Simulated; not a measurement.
Density of states of CdNi$_{3}$N (Pm-3m, a = 3.856 Å, b = 3.856 Å, c = 3.856 Å, α = 90.00°, β = 90.00°, γ = 90.00°), in states per eV and primitive cell, averaged over bins of 0.3 eV. Method: DFT PBE, scalar-relativistic, plane waves, PAW.

Plane waves to 420 eV, a k mesh through Γ of 10×10×10 on the computed 5-atom cell and Gaussian smearing (0.10 eV); no spin polarisation.

The cell is relaxed at this level. The states (both spins) are summed by tetrahedra on a 15×15×15 mesh at the self-consistent density. Energies are bin centres; the table starts no lower than −8 eV and ends at 6 eV, or lower where the solved bands end.

It is a metal at this level.

```tsv
E − E_F (eV)	total	Ni 3d	N 2p	Ni 4s	Cd 5s
-7.60	2.22	0.26	0.91	0.44	0.27
-7.30	4.90	0.76	1.89	0.98	0.73
-7.00	1.86	0.49	0.94	0.22	0.01
-6.70	1.60	0.40	0.87	0.18	0.01
-6.40	1.63	0.40	0.92	0.17	0.02
-6.10	1.79	0.45	1.06	0.15	0.02
-5.80	2.33	0.62	1.42	0.15	0.03
-5.50	2.15	0.53	1.40	0.09	0.02
-5.20	2.41	0.61	1.51	0.09	0.08
-4.90	3.54	1.35	0.98	0.25	0.85
-4.60	2.23	0.93	0.07	0.09	1.07
-4.30	0.04	0.02	0.00	0.01	0.00
-4.00	0.29	0.16	0.01	0.10	0.01
-3.70	0.70	0.40	0.02	0.21	0.03
-3.40	1.54	0.95	0.02	0.40	0.06
-3.10	3.00	2.04	0.03	0.59	0.10
-2.80	8.05	6.76	0.09	0.60	0.07
-2.50	8.13	7.19	0.05	0.23	0.02
-2.20	5.85	5.26	0.02	0.12	0.02
-1.90	8.69	8.25	0.02	0.07	0.01
-1.60	13.98	13.10	0.12	0.13	0.04
-1.30	6.82	6.55	0.05	0.06	0.01
-1.00	14.03	13.71	0.06	0.04	0.01
-0.70	8.29	8.04	0.07	0.05	0.04
-0.40	5.98	5.14	0.53	0.17	0.03
-0.10	5.08	4.03	0.58	0.29	0.02
0.20	2.43	1.67	0.44	0.12	0.06
0.50	1.00	0.63	0.16	0.08	0.06
0.80	0.86	0.48	0.12	0.07	0.10
1.10	0.92	0.45	0.12	0.06	0.14
1.40	1.35	0.64	0.18	0.06	0.25
1.70	3.30	1.52	0.51	0.18	0.61
2.00	1.38	0.54	0.26	0.09	0.19
2.30	2.06	0.67	0.33	0.31	0.16
2.60	2.57	0.75	0.40	0.45	0.07
2.90	1.76	0.47	0.32	0.30	0.03
3.20	1.53	0.33	0.27	0.27	0.03
3.50	1.78	0.33	0.31	0.36	0.04
3.80	1.43	0.23	0.20	0.22	0.04
4.10	0.92	0.09	0.05	0.12	0.05
4.40	1.01	0.10	0.05	0.18	0.06
4.70	1.40	0.13	0.09	0.33	0.09
5.00	1.63	0.13	0.09	0.45	0.07
5.30	1.27	0.09	0.06	0.28	0.03
5.60	1.01	0.07	0.06	0.25	0.03
```

The columns after the total are the main Löwdin projections on the occupied valence shells of the potentials; 3 others are left out. The rest of the total lies in those, in shells that are empty in the free atom, which aren't projected, and between the atoms.

A ferromagnetic start lost its moments in a first run, so spin was left out; other magnetic orders weren't tried.

Timing: 4 timed runs behind this took 4 to 54 s of wall time each, on one thread (processor not recorded). For example: PBE single point, 54 s. The program was a development build.
